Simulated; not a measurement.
K₃GaF₆: reading a single point

```
K Ga F
1.0
     0.00000    4.32512    4.32512
     4.32512    0.00000    4.32512
     4.32512    4.32512    0.00000
K Ga F
3 1 6
Direct
  0.25000 0.25000 0.25000
  0.75000 0.75000 0.75000
  0.00000 0.00000 0.00000
  0.50000 0.50000 0.50000
  0.70980 0.29020 0.29020
  0.29020 0.70980 0.29020
  0.29020 0.70980 0.70980
  0.70980 0.29020 0.70980
  0.29020 0.29020 0.70980
  0.70980 0.70980 0.29020
```

Single point with PBE, no spin polarisation. Cutoff 420 eV, PAW datasets, 5×5×5 Γ-centred k mesh, fermi-dirac filling (width 0.1 eV).

- Contacts: Ga–F at 1.81 Å: least valence density 0.77 e/Å³ and ELF 0.22 there. K–F at 2.51 Å: least valence density 0.16 e/Å³ and ELF 0.04 there, a closed-shell (ionic or weak) contact. These are pseudo-fields; inside the PAW spheres they differ from the all-electron ones.
- Stress: The pressure is 8.5 GPa (compression positive), so with the atoms held at these fractions the cell would first expand; the forces are large, so a full relaxation may end otherwise.
- Band edges: Within 0.7 eV of the edges, the states project mainly on F p (97 %) below the gap and on K s (74 %) and F s (15 %) above it.
- Electronic structure: The gap is 6.25 eV, direct at the points sampled. A semilocal functional usually gives too small a gap.
- Forces: The largest is on F6 (and as large on other atoms): 2.26 eV/Å, components (0.00, -2.26, 0.00). It makes 180° with the line to a nearest neighbour, Ga4 at 1.81 Å, pointing away from it.
- Charges: Bader charges in e: K +0.87 to +0.90, Ga +2.15, F -0.80. In the mean Ga gives up most and F takes most.
- Formation energy: -2.71 eV an atom against the elements' usual phases (free molecules for gases, crystals otherwise, with no correction for O₂ or N₂), so it is bound against them; other compounds may still compete. Relaxing would lower it.

Origin: a database entry at a rescaled volume. Caveats: forces this large suggest misplaced atoms in the database entry; atoms or cell far from equilibrium.

Cost: the run behind this (10 atoms in its input) took 81 s on one thread (processor not recorded). The program was a development build.
